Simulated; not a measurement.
Crystal: BN.

```
N B
1.0
     2.50804    0.00000    0.00000
    -1.24671    2.17623    0.00000
    -0.63067   -1.08812    3.02254
N B
1 1
Direct
  0.66851 0.33238 0.98500
  0.97964 0.98350 0.00181
```

The cell comes from a database or a generator and needn't be the stable form of this composition.

Base run:

| Quantity | Value |
| --- | --- |
| Program | unnamed code |
| Functional | PBEsol |
| Potentials or basis | all-electron LAPW, scalar-relativistic |
| Cutoff | 559 eV (chosen from the basis error) |
| Basis error allowed | 0.001 eV/atom |
| k mesh | 13 × 13 × 9 |
| Occupations | fermi-dirac, width 0.05 eV |
| Spin | no spin polarisation |

Its results: band gap on the k mesh 2.71 eV, indirect (least direct gap 4.47 eV); pressure 1.6 GPa; largest force 2.740 eV/Å.

After a change of settings the same cell gave: band gap on the k mesh 3.29 eV, indirect (least direct gap 5.16 eV); pressure 0.8 GPa; largest force 2.745 eV/Å. Which change was it?
A. functional from PBEsol to r2SCAN
B. functional from PBEsol to LDA
C. functional from PBEsol to PBE

A.

r2SCAN gives the wider gap, since meta-GGAs in the generalised Kohn-Sham scheme recover part of the derivative discontinuity.

Caveats: forces of over 1 eV/Å show positions far from the minimum, so gaps and moduli don't describe the material at rest.

Wall time of the runs with 2 atoms in the input: PBEsol band structure, 1.7 min; r2SCAN band structure, 1.9 min; LDA band structure, 2 min; PBE band structure, 2.3 min. They ran on one thread of Intel Xeon at 2.7 GHz. The times give a sense of scale, and aren't a controlled comparison. The hosts were shared, so the times are rough. The program was a development build.
